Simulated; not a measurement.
Crystal: MnSe.

```
CELL_PARAMETERS angstrom
0.00000 2.73429 2.73429
2.73429 0.00000 2.73429
2.73429 2.73429 0.00000
ATOMIC_POSITIONS crystal
Se 0.50000 0.50000 0.50000
Mn 0.00000 0.00000 0.00000
```

The cell is a database's computed one.

Base run:

```yaml
Program: an electronic-structure code
Functional: PBE
Potentials_or_basis: built-in PAW
Cutoff: "420 eV (not typed: the program's choice for these potentials)"
k_mesh: 7 × 7 × 7
Occupations: fermi-dirac, width 0.05 eV
Spin: collinear spin, ferromagnetic start
Starting_moments: "[0.0, 2.0] μB"
Fixed_moment: 2 μB
```

Its results: pressure -14.1 GPa; site moments Se -0.09; Mn +2.04 μB.

The run is repeated on the same cell with these changes: fixed moment from 2 μB to 4 μB; moments at the start from [0.0, 2.0] to [0.0, 4.0]. What comes out?

Pressure -7.6 GPa; site moments Se -0.05; Mn +3.85 μB.

Caveats: the total moment is fixed, so each spin has its own Fermi level; a cell with one magnetic atom can't hold antiferromagnetic order, which such compounds often take; the thresholds are loose for stress.

Of two timed runs behind this (PBE single point; inputs of 2 atoms), the shorter needed 2.2 s of wall time and the longer 2.4 s, on 2 threads of Arm Neoverse V1. The hosts were shared, and the program was a development build.
